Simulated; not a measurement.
Which way does CaS + GaSe ⇌ CaSe + GaS run?

Plane-wave DFT with scalar-relativistic PAW potentials, cutoff 420 eV, Γ-centred meshes chosen by cell and gap, Gaussian smearing with energies taken to zero width. Every cell was relaxed (cell and atoms) in a run of its own, within the symmetry of its start. Functional: PBE.

Total energies hold large constants for each element; a whole number of eV per atom of each element is taken off below, which cancels in a balanced reaction.

| compound | lowest structure computed | structures tried | V (Å³/atom) | gap on mesh (eV) | E (eV per formula unit, common shift removed) |
| --- | --- | --- | --- | --- | --- |
| CaS | Fm-3m | 4 | 23.29 | 2.38 | -4.2621 |
| GaSe | R3m | 6 | 28.70 | 1.34 | -1.2886 |
| CaSe | Fm-3m | 4 | 26.44 | 2.08 | -4.0030 |
| GaS | P6_3/mmc | 3 | 25.36 | 2.03 | -1.4005 |

Q: Work out the reaction energy at 0 K.

A: ΔE = E(CaSe) + E(GaS) − E(CaS) − E(GaSe) = 0.147 eV, or 14 kJ per mole of reaction (37 meV/atom). The left side is lower: Ca takes S and Ga takes Se. All four are computed as solids; where they are solids at ordinary conditions entropy changes little. A lower structure that wasn't tried would shift the value, and mixed crystals may lie lower than either side.

Each cell of GaS, GaSe holds layers, and where no dispersion correction was added their binding is poorly described.

Timing: 4 timed runs behind this (PBE cell relaxation; inputs of 2 to 8 atoms) needed 2.5 s to 7 min of wall time each, on 1 to 4 threads of various AMD EPYC and Intel Xeon processors. Launch command of the longest: `dft run input.yaml --threads 1 --pin off --max-ram 2560MiB --backend cpu --events-out ev --progress --plain --runs-dir out`. The hosts were shared, and the program was a development build.
